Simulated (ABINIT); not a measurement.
# YN (Fm-3m) in ABINIT: convergence with cutoff

Aim: find how far cutoff must go before the results for YN settle, at LDA. This setting moves, with any that are tied to it; all else stays.

All numbers are computed with ABINIT 10.8.3 (patched build); they aren't measurements. Logs are shortened: lines on timing, memory, paths and dates and some standing lists are left out, and cuts for length are marked. The log counts tension as positive stress, the text compression.

## Step 1: The structure

The structure is cubic, space group Fm-3m (No. 225). Conventional cell: a = 4.877 Å, b = 4.877 Å, c = 4.877 Å, α = 90.00°, β = 90.00°, γ = 90.00°. Around Y (site symmetry m-3m) lie 6 N at 2.44 Å. N (site symmetry m-3m) has 6 Y at 2.44 Å as nearest neighbours.

## Step 2: With cutoff 10.5 Ha

The input, run.abi:

```
# Pseudopotentials
pp_dirpath "./"
pseudos "Y.LDA_PW-JTH.xml, N.LDA_PW-JTH.xml"

# Structure
acell 3*1.0 Angstrom
rprim
     0.0000000000     2.4385000000     2.4385000000
     2.4385000000     0.0000000000     2.4385000000
     2.4385000000     2.4385000000     0.0000000000
ntypat 2
znucl 39 7
natom 2
typat 1 2
xred
     0.0000000000     0.0000000000     0.0000000000
     0.5000000000     0.5000000000     0.5000000000

# Plane-wave basis
ecut 285.719556 eV
pawecutdg 63.6

# k points
kptopt 1
ngkpt 9 9 9
nshiftk 1
shiftk 0.0 0.0 0.0

# Exchange and correlation
ixc 7

# Bands and occupations
nband 12
occopt 4
tsmear 0.05 eV

# SCF cycle
nstep 100
tolvrs 1.0e-9

# Output
iomode 3
prtwf 0
prtden 0
prteig 0
prtebands 0
enunit 2
```

Potentials or basis: JTH PAW LDA v2.0.

Launch:

```sh
abinit run.abi > log 2>&1
```

It took 6 s on 1 thread of Arm Neoverse V1, shared host; peak memory 0.09 GiB.

Results (log left out):

| Quantity | Value |
| --- | --- |
| Free energy | -1330.8353 eV |
| Band gap on the k mesh | 0.19 eV, indirect (least direct gap 0.51 eV) |
| Valence electrons inside the program's atomic spheres | Y 8.12; N 2.41 |

## Step 3: With cutoff 13 Ha

Changes to run.abi since step 2:

```diff
@@ -19,3 +19,3 @@
 # Plane-wave basis
-ecut 285.719556 eV
+ecut 353.748021 eV
 pawecutdg 63.6
```

Potentials or basis: JTH PAW LDA v2.0.

Launch:

```sh
abinit run.abi > log 2>&1
```

It took 7.6 s on 1 thread of Arm Neoverse V1, shared host; peak memory 0.09 GiB.

The run converged. Its results:

| Property | Result |
| --- | --- |
| Free energy | -1332.7969 eV |
| Band gap on the k mesh | 0.05 eV, indirect (least direct gap 0.57 eV) |
| Valence electrons inside the program's atomic spheres | Y 8.12; N 2.47 |

## Step 4: With cutoff 15.5 Ha

Changes to run.abi since step 3:

```diff
@@ -19,3 +19,3 @@
 # Plane-wave basis
-ecut 353.748021 eV
+ecut 421.776487 eV
 pawecutdg 63.6
```

Launch:

```sh
abinit run.abi > log 2>&1
```

Run time: 8.3 s. Hardware: 1 thread of Arm Neoverse V1, shared host; peak memory 0.09 GiB.

The run converged. Its results:

| Item | Value |
| --- | --- |
| Free energy | -1333.6809 eV |
| Band gap on the k mesh | 0.12 eV, indirect (least direct gap 0.55 eV) |
| Valence electrons inside the program's atomic spheres | Y 8.11; N 2.49 |

## Step 5: With cutoff 18 Ha

Changes to run.abi since step 4:

```diff
@@ -19,3 +19,3 @@
 # Plane-wave basis
-ecut 421.776487 eV
+ecut 489.804952 eV
 pawecutdg 63.6
```

Launch:

```sh
abinit run.abi > log 2>&1
```

Run time: 11 s. Hardware: 1 thread of Arm Neoverse V1, shared host; peak memory 0.1 GiB.

Results (log left out):

```
Free energy                                           : -1334.0571 eV
Band gap on the k mesh                                : 0.15 eV, indirect (least direct gap 0.55 eV)
Valence electrons inside the program's atomic spheres : Y 8.11; N 2.49
```

## Step 6: With cutoff 22 Ha

Changes to run.abi since step 5:

```diff
@@ -19,3 +19,3 @@
 # Plane-wave basis
-ecut 489.804952 eV
+ecut 598.650497 eV
 pawecutdg 63.6
```

Potentials or basis: JTH PAW LDA v2.0.

Launch:

```sh
abinit run.abi > log 2>&1
```

Run time: 15 s. Hardware: 1 thread of Arm Neoverse V1, shared host; peak memory 0.1 GiB.

Results (log left out):

```
Free energy                                           : -1334.2434 eV
Band gap on the k mesh                                : 0.14 eV, indirect (least direct gap 0.55 eV)
Valence electrons inside the program's atomic spheres : Y 8.11; N 2.49
```

## Step 7: With cutoff 26 Ha

Changes to run.abi since step 6:

```diff
@@ -19,3 +19,3 @@
 # Plane-wave basis
-ecut 598.650497 eV
+ecut 707.496042 eV
 pawecutdg 63.6
```

Launch:

```sh
abinit run.abi > log 2>&1
```

Wall time 17 s (1 thread of Arm Neoverse V1, shared host); peak memory 0.11 GiB.

The run converged. Its results:

```yaml
Free_energy: -1334.2719 eV
Pressure: -6.1 GPa
Band_gap_on_the_k_mesh: 0.14 eV, indirect (least direct gap 0.54 eV)
Valence_electrons_inside_the_program's_atomic_spheres: Y 8.11; N 2.49
```

## Step 8: With cutoff 30 Ha

Changes to run.abi since step 7:

```diff
@@ -19,3 +19,3 @@
 # Plane-wave basis
-ecut 707.496042 eV
+ecut 816.341587 eV
 pawecutdg 63.6
```

Launch:

```sh
abinit run.abi > log 2>&1
```

Run time: 25 s. Hardware: 1 thread of Arm Neoverse V1, shared host; peak memory 0.11 GiB.

Results (log left out):

```
Free energy                                           : -1334.2731 eV
Pressure                                              : -6.0 GPa
Band gap on the k mesh                                : 0.14 eV, indirect (least direct gap 0.54 eV)
Valence electrons inside the program's atomic spheres : Y 8.11; N 2.49
```

## Step 9: With cutoff 35 Ha

Changes to run.abi since step 8:

```diff
@@ -19,3 +19,3 @@
 # Plane-wave basis
-ecut 816.341587 eV
+ecut 952.398519 eV
 pawecutdg 63.6
```

Potentials or basis: JTH PAW LDA v2.0.

Launch:

```sh
abinit run.abi > log 2>&1
```

Wall time 26 s (1 thread of Arm Neoverse V1, shared host); peak memory 0.12 GiB.

The run converged. Its results:

```
Free energy                                           : -1334.2781 eV
Pressure                                              : -6.1 GPa
Band gap on the k mesh                                : 0.14 eV, indirect (least direct gap 0.54 eV)
Valence electrons inside the program's atomic spheres : Y 8.11; N 2.49
```

## Step 10: With cutoff 41.5 Ha

Changes to run.abi since step 9:

```diff
@@ -19,3 +19,3 @@
 # Plane-wave basis
-ecut 952.398519 eV
+ecut 1129.272529 eV
 pawecutdg 63.6
```

Potentials or basis: JTH PAW LDA v2.0.

Launch:

```sh
abinit run.abi > log 2>&1
```

run.abo:

```text
.Version 10.8.3 of ABINIT
 Symmetries : space group Fm -3 m (#225); Bravais cF (face-center cubic)
================================================================================
 Values of the parameters that define the memory need of the present run
     intxc =       0    ionmov =       0      iscf =      17    lmnmax =      18
     lnmax =       6     mgfft =      40  mpssoang =       3    mqgrid =    3001
     natom =       2  nloc_mem =       2    nspden =       1   nspinor =       1
    nsppol =       1      nsym =      48    n1xccc =       1    ntypat =       2
    occopt =       4   xclevel =       1
       mpw =        2528          nfft =       64000          nkpt =          35
 PAW method is used; the additional fine FFT grid is defined by:
   mgfftf=        48    nfftf =    110592
================================================================================
================================================================================

--------------------------------------------------------------------------------
------------- Echo of variables that govern the present computation ------------
--------------------------------------------------------------------------------
 -outvars: echo values of preprocessed input variables --------
            acell      1.8897261259E+00  1.8897261259E+00  1.8897261259E+00 Bohr
              amu      8.89058500E+01  1.40067400E+01
             ecut      4.15000000E+01 Hartree
           enunit           2
              ixc           7
         kptrlatt        9    0    0      0    9    0      0    0    9
          kptrlen      5.86515015E+01
            natom           2
            nband          12
            ngfft          40      40      40
          ngfftdg          48      48      48
             nkpt          35
            nstep         100
             nsym          48
           ntypat           2
           occopt           4
        pawecutdg      6.36000000E+01 Hartree
           prtden           0
[... 186 lines left out ...]
hartree             :  6.70611334511257E+00
xc                  : -1.06204991933113E+01
Ewald energy        : -4.28192187082658E+01
psp_core            :  1.47255145946892E+00
local_psp           : -3.15671333314181E+01
PAW spherical_terms :  1.11431727186236E+01
internal            : -4.90340923728500E+01
'-kT*entropy'       :  7.65533467944680E-07
total_energy        : -4.90340916073165E+01
total_energy_eV     : -1.33428560594751E+03
...

--- !EnergyTermsDC
iteration_state     : {dtset: 1, }
comment             : '"Double-counting" decomposition of free energy'
band_energy         : -3.37129535994069E+00
Ewald energy        : -4.28192187082658E+01
psp_core            :  1.47255145946892E+00
xc_dc               : -6.61607097654127E+00
PAW spherical_terms :  2.29994087484998E+00
internal            : -4.90340927104288E+01
'-kT*entropy'       :  7.65533467944680E-07
total_energy_dc     : -4.90340919448953E+01
total_energy_dc_eV  : -1.33428561513349E+03
...

--- !EnergyTermsWithPAWCore
iteration_state     : {dtset: 1, }
comment             : 'Components of total free energy, including PAW core contributions'
Total energy        : -3.43610672546126E+03
Total energy DC     : -3.43610672579884E+03
Total energy (eV)   : -9.35012272889394E+04
Total energy DC (eV): -9.35012272981254E+04
...

 Cartesian components of stress tensor (hartree/bohr^3)
  sigma(1 1)=  2.07627240E-04  sigma(3 2)=  0.00000000E+00
  sigma(2 2)=  2.07627240E-04  sigma(3 1)=  0.00000000E+00
  sigma(3 3)=  2.07627240E-04  sigma(2 1)=  0.00000000E+00

-Cartesian components of stress tensor (GPa)         [Pressure= -6.1086E+00 GPa]
- sigma(1 1)=  6.10860431E+00  sigma(3 2)=  0.00000000E+00
- sigma(2 2)=  6.10860431E+00  sigma(3 1)=  0.00000000E+00
- sigma(3 3)=  6.10860431E+00  sigma(2 1)=  0.00000000E+00

== END DATASET(S) ==============================================================
================================================================================

 -outvars: echo values of variables after computation  --------
            acell      1.8897261259E+00  1.8897261259E+00  1.8897261259E+00 Bohr
           etotal     -4.9034091945E+01
            fcart     -0.0000000000E+00 -0.0000000000E+00 -0.0000000000E+00
                      -0.0000000000E+00 -0.0000000000E+00 -0.0000000000E+00
            rprim      0.0000000000E+00  2.4385000000E+00  2.4385000000E+00
                       2.4385000000E+00  0.0000000000E+00  2.4385000000E+00
                       2.4385000000E+00  2.4385000000E+00  0.0000000000E+00
           strten      2.0762724044E-04  2.0762724044E-04  2.0762724044E-04
                       0.0000000000E+00  0.0000000000E+00  0.0000000000E+00
           xangst      0.0000000000E+00  0.0000000000E+00  0.0000000000E+00
                       2.4385000000E+00  2.4385000000E+00  2.4385000000E+00
             xred      0.0000000000E+00  0.0000000000E+00  0.0000000000E+00
                       5.0000000000E-01  5.0000000000E-01  5.0000000000E-01
 Calculation completed.
```

Wall time 36 s (1 thread of Arm Neoverse V1, shared host); peak memory 0.13 GiB.

What came out:

* Free energy: -1334.2856 eV
* Pressure: -6.1 GPa
* Band gap on the k mesh: 0.14 eV, indirect (least direct gap 0.54 eV)
* Valence electrons inside the program's atomic spheres: Y 8.11; N 2.49

## Step 11: The series at a glance

| cutoff | energy less the tightest run (meV/atom) | gap on the mesh (eV) | SCF cycles | CPU time (s) | peak memory (GiB) |
| --- | --- | --- | --- | --- | --- |
| 10.5 Ha | 1725.16 | 0.193 | 14 | 6 | 0.09 |
| 13 Ha | 744.35 | 0.051 | 11 | 7.6 | 0.09 |
| 15.5 Ha | 302.36 | 0.115 | 11 | 8.3 | 0.09 |
| 18 Ha | 114.24 | 0.152 | 11 | 11 | 0.1 |
| 22 Ha | 21.12 | 0.145 | 11 | 15 | 0.1 |
| 26 Ha | 6.86 | 0.144 | 12 | 17 | 0.11 |
| 30 Ha | 6.24 | 0.144 | 12 | 25 | 0.11 |
| 35 Ha | 3.77 | 0.144 | 11 | 26 | 0.12 |
| 41.5 Ha | 0.00 | 0.145 | 12 | 36 | 0.13 |

Against the tightest run, the gap on the mesh stays within 0.01 eV from 18 Ha on. Not settled before the last step: the energy (to 1 meV/atom). The tightest run that finished is the yardstick and may itself not be fully converged.

Caveats: an odd mesh through Γ misses points on the zone boundary, where band edges often lie.
